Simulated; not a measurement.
## Protactinium, body-centred tetragonal: convergence with the plane-wave cutoff

Computed with an electronic-structure code, r²SCAN, scalar-relativistic PAW, on the cell held at the measured volume (a = 3.949 Å, c = 3.199 Å (c/a = 0.810); spin not included). Errors count from a run at 500 eV on a Γ-centred 21×21×18 mesh with Fermi-Dirac smearing of 0.1 eV, extrapolated to zero width. Fixed here: mesh 13×13×11, Fermi-Dirac width 0.1 eV. The pressure holds a Pulay correction and is unreliable far below the recommended cutoff.

```
cutoff (eV)  E(σ→0) error (meV/atom)  P (GPa)  SCF iterations
        150                   5719.6     6.56               9
        200                   1864.5    -2.09               9
        250                    361.9    -2.86              10
        300                     40.9    -1.89              10
        350                      6.8    -1.69              10
        420                      1.6    -1.67              10
        500                      0.2    -1.70              10
        600                     -0.1    -1.70              10
        800                     -0.3    -1.70              10
```

Within 5 meV/atom of the last row: from 420 eV on.

Timing: 10 timed runs behind this took 4.4 to 54 s of wall time each (median 11 s), on 2 threads of Intel Xeon Platinum 8488C (Sapphire Rapids). Launch command: `dft run input.yaml --threads 2 --pin off --max-ram 5120MiB --backend cpu --events-out ev --progress --plain --runs-dir out`. The hosts were shared with other jobs. The program was a development build.
